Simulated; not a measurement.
## ZrSe2, vacancy hop by nudged elastic band

Run with:

```bash
dft run input.yaml --threads 4 --pin off --max-ram 8192MiB --backend cpu --events-out ev --progress --plain --runs-dir out
```

Input:

```yaml
crystal:
  lattice:
    - [7.53525711, -2.22e-06, 0.0]
    - [-3.76763048, 6.52572297, 0.0]
    - [0.0, 0.0, 12.2849752]
  atoms:
    - { symbol: Zr, position: [5.154e-05, -0.00078426, -0.0033438] }
    - { symbol: Se, position: [0.16570638, 0.33161427, 0.12450753] }
    - { symbol: Se, position: [0.34066834, 0.16982468, 0.37897801] }
    - { symbol: Zr, position: [0.00428576, 0.00299823, 0.50096981] }
    - { symbol: Se, position: [0.16589905, 0.33071454, 0.6266832] }
    - { symbol: Se, position: [0.33564064, 0.16902905, 0.87407369] }
    - { symbol: Se, position: [0.16305877, 0.82758217, 0.12486971] }
    - { symbol: Se, position: [0.33210799, 0.66762959, 0.37482481] }
    - { symbol: Zr, position: [-0.00317162, 0.49588856, 0.50068684] }
    - { symbol: Se, position: [0.1645757, 0.83242583, 0.62339505] }
    - { symbol: Se, position: [0.33304074, 0.668932, 0.87714759] }
    - { symbol: Zr, position: [0.49663932, -0.00028052, 0.00186254] }
    - { symbol: Se, position: [0.66706335, 0.33414984, 0.12716507] }
    - { symbol: Se, position: [0.83208259, 0.16866833, 0.37665609] }
    - { symbol: Zr, position: [0.49889297, 0.00149106, 0.49943774] }
    - { symbol: Se, position: [0.67087175, 0.33807478, 0.62560058] }
    - { symbol: Se, position: [0.837272, 0.17471496, 0.87458356] }
    - { symbol: Zr, position: [0.50227282, 0.49667592, -0.00079522] }
    - { symbol: Se, position: [0.66628875, 0.83584368, 0.12425935] }
    - { symbol: Se, position: [0.83640012, 0.66881952, 0.37572149] }
    - { symbol: Zr, position: [0.49916414, 0.49559069, 0.50170351] }
    - { symbol: Se, position: [0.66518715, 0.828696, 0.62536749] }
    - { symbol: Se, position: [0.83058171, 0.6671832, 0.87641936] }
kpoints:
  mp_grid: { grid: [2, 2, 1] }
magnetization:
  spin_polarized: false
scf:
  occupations: { method: fermi_dirac, width: 0.05 }
hamiltonian:
  pseudopotentials: { kind: paw }
  xc: pbe
basis:
  ecutwfc: 420
neb:
  images: 3
  relax_end_points: true
  climbing: true
  f_tol: 0.1
  max_iterations: 40
  order_check: false
  final_atoms:
    - { symbol: Zr, position: [-0.00638521, -0.49932546, -0.00211038] }
    - { symbol: Se, position: [0.16570638, 0.33161427, 0.12450753] }
    - { symbol: Se, position: [0.34066834, 0.16982468, 0.37897801] }
    - { symbol: Zr, position: [0.00428576, 0.00299823, 0.50096981] }
    - { symbol: Se, position: [0.16589905, 0.33071454, 0.6266832] }
    - { symbol: Se, position: [0.33564064, 0.16902905, 0.87407369] }
    - { symbol: Se, position: [0.16305877, 0.82758217, 0.12486971] }
    - { symbol: Se, position: [0.33210799, 0.66762959, 0.37482481] }
    - { symbol: Zr, position: [-0.00317162, 0.49588856, 0.50068684] }
    - { symbol: Se, position: [0.1645757, 0.83242583, 0.62339505] }
    - { symbol: Se, position: [0.33304074, 0.668932, 0.87714759] }
    - { symbol: Zr, position: [0.49663932, -0.00028052, 0.00186254] }
    - { symbol: Se, position: [0.66706335, 0.33414984, 0.12716507] }
    - { symbol: Se, position: [0.83208259, 0.16866833, 0.37665609] }
    - { symbol: Zr, position: [0.49889297, 0.00149106, 0.49943774] }
    - { symbol: Se, position: [0.67087175, 0.33807478, 0.62560058] }
    - { symbol: Se, position: [0.837272, 0.17471496, 0.87458356] }
    - { symbol: Zr, position: [0.50227282, 0.49667592, -0.00079522] }
    - { symbol: Se, position: [0.66628875, 0.83584368, 0.12425935] }
    - { symbol: Se, position: [0.83640012, 0.66881952, 0.37572149] }
    - { symbol: Zr, position: [0.49916414, 0.49559069, 0.50170351] }
    - { symbol: Se, position: [0.66518715, 0.828696, 0.62536749] }
    - { symbol: Se, position: [0.83058171, 0.6671832, 0.87641936] }
```

Origin of the cell: a database entry, scaled a little.

The cell is 2×2×2 cells of ZrSe2 with one Zr taken out; atom 1 (Zr) hops into the empty site, 3.73 Å away before the end points are relaxed. All atoms were shaken by about 0.02 Å first.

Output (shortened):

```
Warning: neb: disabling space-group detection — the band's intermediate images generally break the endpoint symmetry, so no spatial operation reduces the k-mesh or symmetrises the density, ex […]
Pseudopotentials: kind: paw
Pseudopotential: Zr, paw, valence charge 12, recommended cutoff 420 eV (normal), Zr.paw
Pseudopotential: Se, paw, valence charge 16, recommended cutoff 420 eV (normal), Se.paw
Functional definition: PBE
  exchange = pbe_x(kappa = kappa, mu = beta*pi^2/3)
  correlation = pbe_c(beta = beta)
parallel-image band execution: 3 concurrent image workers
NEB image 0
Crystal: 23 atoms, lattice volume = 604.089 Å³
Basis set: ecut = 420 eV, 11777 PW (Γ), exchange–correlation on 108×108×180 points (8 copies of the dense FFT grid, shifted against one another)
Bands: 204, of which v1, the nominal top of the filled ones, is band 170 counted from 1 (169 counted from 0)
[… 6 lines left out …]
Initial density: superposition of atomic densities (neutral atoms: chi_scale 0, normalization atom), corrected by the library's trained network
Functional: x = pbe(κ = 0.804, μ = 0.219515), c = pbe(β = 0.066725)
SCF iter   1: F=—  HF=-116816.725351 eV  Δρ=2.90e-3  dr2=6.74e-2  defer=41
SCF iter   2: F=—  HF=-116816.721152 eV  Δρ=1.73e-3  dr2=5.22e-2  defer=85
SCF iter   3: F=—  HF=-116816.713173 eV  Δρ=5.22e-4  dr2=3.92e-3  defer=85
[… 3 lines left out …]
SCF iter   7: F=—  HF=-116816.712549 eV  Δρ=1.68e-5  dr2=4.25e-6  defer=81
SCF iter   8: F=—  HF=-116816.712549 eV  Δρ=5.09e-6  dr2=4.09e-7  defer=81
SCF iter   9: F=-116816.712549 eV  HF=-116816.712549 eV  Δρ=2.28e-6  dr2=9.63e-8
NEB iter   1: max|band force component| = 2.166e1 eV/Å  barrier→ = 9.7262 eV  barrier← = 9.4391 eV  Δτ_max = 0.2000 Å  (55 SCF iters)
NEB iter   2: max|band force component| = 4.900e0 eV/Å  barrier→ = 4.0753 eV  barrier← = 3.7882 eV  Δτ_max = 0.1977 Å  (35 SCF iters)
NEB iter   3: max|band force component| = 2.741e0 eV/Å  barrier→ = 2.8617 eV  barrier← = 2.5745 eV  Δτ_max = 0.2000 Å  (33 SCF iters)
NEB iter   4: max|band force component| = 1.382e0 eV/Å  barrier→ = 2.0649 eV  barrier← = 1.7778 eV  Δτ_max = 0.2000 Å  (34 SCF iters)
NEB iter   5: max|band force component| = 9.439e-1 eV/Å  barrier→ = 1.7164 eV  barrier← = 1.4293 eV  Δτ_max = 0.1995 Å  (32 SCF iters)
NEB iter   6: max|band force component| = 6.058e-1 eV/Å  barrier→ = 1.6253 eV  barrier← = 1.3382 eV  Δτ_max = 0.1982 Å  (32 SCF iters)
NEB iter   7: max|band force component| = 6.365e-1 eV/Å  barrier→ = 1.5037 eV  barrier← = 1.2166 eV  Δτ_max = 0.1015 Å  (32 SCF iters)
NEB iter   8: max|band force component| = 1.292e0 eV/Å  barrier→ = 1.4296 eV  barrier← = 1.1425 eV  Δτ_max = 0.0501 Å  (29 SCF iters)
NEB iter   9: max|band force component| = 4.429e-1 eV/Å  barrier→ = 1.3886 eV  barrier← = 1.1015 eV  CI = image 2  Δτ_max = 0.0994 Å  (25 SCF iters)
NEB iter  10: max|band force component| = 2.965e-1 eV/Å  barrier→ = 1.3829 eV  barrier← = 1.0957 eV  CI = image 2  Δτ_max = 0.1004 Å  (28 SCF iters)
NEB iter  11: max|band force component| = 3.572e-1 eV/Å  barrier→ = 1.4363 eV  barrier← = 1.1492 eV  CI = image 2  Δτ_max = 0.0997 Å  (27 SCF iters)
NEB iter  12: max|band force component| = 5.583e-1 eV/Å  barrier→ = 1.4293 eV  barrier← = 1.1422 eV  CI = image 2  Δτ_max = 0.0503 Å  (27 SCF iters)
NEB iter  13: max|band force component| = 3.363e-1 eV/Å  barrier→ = 1.4245 eV  barrier← = 1.1374 eV  CI = image 2  Δτ_max = 0.1004 Å  (25 SCF iters)
NEB iter  14: max|band force component| = 1.970e-1 eV/Å  barrier→ = 1.4185 eV  barrier← = 1.1314 eV  CI = image 2  Δτ_max = 0.0996 Å  (27 SCF iters)
NEB iter  15: max|band force component| = 2.016e-1 eV/Å  barrier→ = 1.4269 eV  barrier← = 1.1397 eV  CI = image 2  Δτ_max = 0.0504 Å  (26 SCF iters)
NEB iter  16: max|band force component| = 1.718e-1 eV/Å  barrier→ = 1.4317 eV  barrier← = 1.1446 eV  CI = image 2  Δτ_max = 0.0501 Å  (26 SCF iters)
NEB iter  17: max|band force component| = 1.722e-1 eV/Å  barrier→ = 1.4255 eV  barrier← = 1.1383 eV  CI = image 2  Δτ_max = 0.0407 Å  (24 SCF iters)
NEB iter  18: max|band force component| = 1.052e-1 eV/Å  barrier→ = 1.4230 eV  barrier← = 1.1358 eV  CI = image 2  Δτ_max = 0.0501 Å  (22 SCF iters)
NEB iter  19: max|band force component| = 8.497e-2 eV/Å  barrier→ = 1.4218 eV  barrier← = 1.1347 eV  CI = image 2  Δτ_max = 0.0000 Å  (22 SCF iters)
--- NEB band (5 images, 19 band iterations, 561 SCF iterations, 465 more in tests of the images' electronic states and relaxations of end points) ---
  forward barrier  = 1.421841 eV
  backward barrier = 1.134701 eV
  lagrangian_above_aufbau_ev (what the smearing adds, to first order; not taken off the barriers): saddle image -0.018883 eV, end points -0.000237 and -0.000479 eV
  climbing image's point = of an order that was not read
  energies are F+E_penalty+E_count in eV, relative to image 0
  image     s (Å)  Δ vs image 0  max|band force component| (eV/Å)
      0    0.0000      0.000000                                 —
      1    1.5701      0.224712                          8.497e-2
  *   2    3.1396      1.421841                          7.581e-2
      3    4.7764      0.967483                          4.877e-2
      4    6.4131      0.287141                                 —
```

The converged band:

| image | path over all atoms (Å) | ΔF (eV) | Zr x | y | z (Å) |
| --- | --- | --- | --- | --- | --- |
| 0 | 0.00 | 0.000 | 0.16 | -0.25 | -0.10 |
| 1 | 1.57 | 0.225 | 0.45 | -0.56 | -0.27 |
| 2 | 3.14 | 1.422 | 0.76 | -1.00 | -0.02 |
| 3 | 4.78 | 0.967 | 1.07 | -2.14 | 0.16 |
| 4 | 6.41 | 0.287 | 1.77 | -3.05 | -0.04 |

Highest image (2), forces in eV/Å:

```xyz
23
Lattice="7.535 0.000 0.000 -3.768 6.526 0.000 0.000 0.000 12.285" Properties=species:S:1:pos:R:3:forces:R:3 pbc="T T T" image=2
Zr    0.761   -0.997   -0.024   -0.014    0.015    0.001
Se   -0.528    1.473    0.220   -0.015   -0.013   -0.018
Se    1.966    1.071    4.633    0.008    0.005   -0.002
Zr    0.020    0.018    6.206   -0.021   -0.013    0.003
Se    0.053    2.119    7.818    0.007    0.006    0.001
Se    1.976    0.908   10.838    0.045   -0.039    0.013
Se   -1.609    5.762    2.063    0.023    0.019    0.018
Se    0.067    4.298    4.592   -0.010   -0.017   -0.001
Zr   -1.784    3.233    6.204    0.011    0.029   -0.002
Se   -1.750    5.375    7.779   -0.001   -0.013   -0.002
Se   -0.493    4.516   11.224    0.009   -0.040   -0.001
Zr    3.963    0.204    0.365   -0.032    0.071   -0.006
Se    3.557    2.522    1.556    0.034   -0.016    0.000
Se    5.781    1.042    4.580   -0.002   -0.013   -0.001
Zr    3.801   -0.101    6.159    0.000    0.027   -0.006
Se    3.842    2.114    7.776   -0.009   -0.010    0.004
Se    5.579    1.090   10.667    0.016   -0.008    0.027
Zr    1.804    3.345   -0.209   -0.075    0.024    0.003
Se    2.180    5.404    1.525    0.013   -0.029   -0.005
Se    3.828    4.287    4.633    0.006    0.006   -0.003
Zr    2.034    3.226    6.223   -0.009   -0.011    0.009
Se    1.961    5.423    7.794    0.009    0.005    0.001
Se    3.479    4.070   10.366    0.007    0.013   -0.033
```

Barrier of this path: 1.42 eV forwards, 1.13 eV backwards, after 19 band iterations.

Caveats: no moments, though an odd count or open d shells may carry them; the k mesh is coarse if the cell is a metal; a small cell with a neutral vacancy and no spin, whose shape can make like sites unlike; the cell is held at a rescaled volume, and strain moves barriers; the hop was drawn among near neighbours and need not be the easiest path; few images and a loose tolerance, and neither the top nor the ends were tested for their order; another atom moves far along the path.

Time: 9.1 min on 4 threads of Intel(R) Xeon(R) 6975P-C (Granite Rapids), on a shared host, peak memory 3.6 GiB, from the program's own first density.
